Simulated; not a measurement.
# ZrCl (R-3m), phonons: input and output

Level of theory: PBEsol, PAW on the program's default frozen-core files (fitted under PBE), scalar-relativistic.

The cell comes from a PAW relaxation under the same functional.

Command line:

```sh
dft run input.yaml --threads 1 --pin off --max-ram 3072MiB --backend cpu --events-out ev --progress --plain --runs-dir out
```

Input file:

```yaml
crystal:
  lattice:
    - [1.69557728133, 0.97894199981, 9.35686982942]
    - [-1.69557728133, 0.97894199981, 9.35686982942]
    - [0.0, -1.95788399962, 9.35686982942]
  atoms:
    - { symbol: Zr, position: [0.12428230691, 0.12428230691, 0.12428230691] }
    - { symbol: Zr, position: [0.87571769309, 0.87571769309, 0.87571769309] }
    - { symbol: Cl, position: [0.39634129693, 0.39634129693, 0.39634129693] }
    - { symbol: Cl, position: [0.60365870307, 0.60365870307, 0.60365870307] }
kpoints:
  mp_grid: { grid: [12, 12, 12] }
scf:
  occupations: { method: fermi_dirac, width: 0.1 }
hamiltonian:
  xc: pbesol
  pseudopotentials: { kind: paw }
phonons:
  supercell: [1, 1, 1]
```

Output (shortened where marked):

```
Warning: RAYON_NUM_THREADS=1 ignored (pool sized by the plan → 1); use --threads N
Engine: dft, aarch64-unknown-linux-gnu
Pseudopotentials: kind: paw
Pseudopotential: Zr, paw, valence charge 12, recommended cutoff 420 eV (normal), Zr.paw
Pseudopotential: Cl, paw, valence charge 7, recommended cutoff 420 eV (normal), Cl.paw
Functional definition: PBEsol
  exchange = pbesol_x
  correlation = pbesol_c
Crystal: 4 atoms, lattice volume = 93.187 Å³
Basis set: ecut = 420 eV, 1813 PW (Γ), exchange–correlation on 128×128×128 points (8 copies of the dense FFT grid, shifted against one another)
Bands: 23, of which v1, the nominal top of the filled ones, is band 19 counted from 1 (18 counted from 0)
Symmetry: 12 space group operations
k-points: 189 of 1728
Non-local potential: Zr, projectors of the file, l = 0: 3, l = 1: 2, l = 2: 2, l = 3: 2
Non-local potential: Cl, projectors of the file, l = 0: 2, l = 1: 2, l = 2: 2
PAW form: soft (Blöchl's): semilocal exchange-correlation on the pseudo side does not see the compensation charge
[... 63 lines left out ...]
Internal energy: -10384.215712 eV  (E = F + TS)
E sigma→0 (E₀):  -10384.232265 eV
Entropy (-TS):   -0.033106 eV (-8.277 meV/atom)
Fermi energy:    9.827739 eV
--- Per-component energies (eV) ---
  E_band       = -297.798697
  E_kinetic    = 988.765786
  E_local      = -2738.273437  (includes V_loc(G=0)·N_el)
  E_nonlocal   = 220.319447
  E_hartree    = 1006.518459
  E_xc         = -533.449951
  E_vxc        = -624.219648  (∫ρ·V_xc dr)
  E_paw        = -7083.533542  (= ΣΔE_a)
  E_vpaw       = -157.428099  (= ΣTr[D̂ρ^β])
  E_aug_tail   = 0.000235  (compensation charges beyond the density's cutoff)
  E_ewald      = -2245.051014
  E_core_change = 0.488305  (= ΣΔE_core)
  E_smearing   = -0.033106  (= −TS)
  E_closure    = -0.000000  (closes the sum)
  Σ components = -10384.248818   (vs F -10384.248818, Δ=0.00e0)
--- Forces (eV/Å), atoms counted from 1 ---
  atom   1  Zr     0.00000000    -0.00000000    -0.00074063
  atom   2  Zr     0.00000000     0.00000000     0.00074063
  atom   3  Cl     0.00000000    -0.00000000     0.00042073
  atom   4  Cl     0.00000000     0.00000000    -0.00042073
  max |Σ_I F_I| component: 5.42e-20 eV/Å
--- Phonons: 4 displaced members + reference (amplitude 0.0025 Å, Σ member SCF iterations 24) ---
  symmetry images taken by strict's conditions (phonons.symmetry_images: auto; settled by no image being taken that strict refuses)
  ASR residual: 5.371e-4 → 0.000e0 eV/Å²; symmetrization residual: 2.519e-4 eV/Å²
  largest component of a force at the reference: 7.4e-4 eV/Å
  ASR residual per site (eV/Å²): 1.98e-4 1.98e-4 5.37e-4 5.37e-4
  Γ frequencies (cm⁻¹): 0.00 0.00 0.00 82.02 82.02 162.11 203.74 203.74 203.97 203.97 288.37 307.04
  density of states and harmonic sums: on the 21×21×21 q-mesh, interpolated from the force constants of a 1×1×1 supercell (no non-analytic term)
  largest difference from the sums on the solved wave vectors: F 4.93e-1 eV, S 7.50e-4 and C_V 2.57e-4 eV/K
```

Self-consistency was reached.

Zone-centre phonons:

Harmonic phonons of a crystal by Kohn-Sham DFT at the given cell, standard atomic masses, acoustic sum rule imposed; negative wavenumbers are unstable modes; optical zone-centre levels upwards with Mulliken labels, activity, and the element with most of the kinetic energy.

```
Point group : -3m
```

```
number  phonon wavenumber (cm⁻¹)  label  infrared  raman  lead element
     1                        82     Eg        no    yes            Zr
     2                     162.1    A1g        no    yes            Zr
     3                     203.7     Eu       yes     no            Cl
     4                       204     Eg        no    yes            Cl
     5                     288.4    A2u       yes     no            Cl
     6                       307    A1g        no    yes            Cl
```

Caveats: frozen-core PAW files fitted under PBE, their cores solved anew for the functional of the run; responses of metals move with mesh and smearing; no dispersion correction, so the spacing and stiffness between layers or molecules are poor; zone-boundary modes aren't tested; activity by symmetry alone, a metal screens infrared modes.

Time and hardware: 4.6 min on 1 thread of Arm Neoverse V2 (shared host), peak memory 1.2 GiB.
